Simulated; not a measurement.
# Sr₂NCl: energy along a strain

Sr₂NCl, R-3m, a = 3.889 Å, c = 20.898 Å (as given, not relaxed at this level: 0.4 GPa, forces to 0.10 eV/Å). The structure is a COD entry; whether it is the stable form wasn't checked. The program: r2SCAN, PAW, 500 eV, Γ-centred 12×12×12 mesh on 4 atoms, Gaussian smearing 0.05 eV; no spin polarisation. Cell vectors (Å): 1.944 1.123 6.966; -1.944 1.123 6.966; 0.000 -2.245 6.966. The cell is strained by x per cent times the pattern (1 -1 0 0 0 0) in the order xx yy zz yz xz xy (engineering shears), with fractional coordinates held. y is the free energy over the start, V0 = 22.805 Å³/atom.

| x (%) | y (meV/atom) |
| --- | --- |
| -2.00 | 4.36 |
| -1.00 | ? |
| 0.00 | 0.00 |
| 0.50 | 0.27 |
| 1.50 | 2.37 |
| 2.00 | 4.20 |

Question: Fit y = c1 x + c2 x² + c3 x³ to the other rows, get the stiffness along the pattern, and predict the missing energy.

Answer: Least squares on the rows shown. y = −0.0004163 x + 1.070 x² − 0.009967 x³. The clamped-ion stiffness p·C·p = 2 × 10.70 eV × 160.2 / 22.805 Å³ = 150 GPa (second derivative at the start, which stands under stress). At x = -1.00 the fit asked for gives 1.08 meV/atom. The run gave 1.08 meV/atom, the same to the digits shown.

Time and hardware: 6 of the runs behind this (r2SCAN single point; inputs of 4 atoms) took 47 s to 2 min of wall time each (median 1.9 min), on one thread of Arm Neoverse V1. Launch command: `dft run input.yaml --threads 1 --pin off --max-ram 2560MiB --backend cpu --events-out ev --progress --plain --runs-dir out`. The hosts were shared, and the program was a development build.
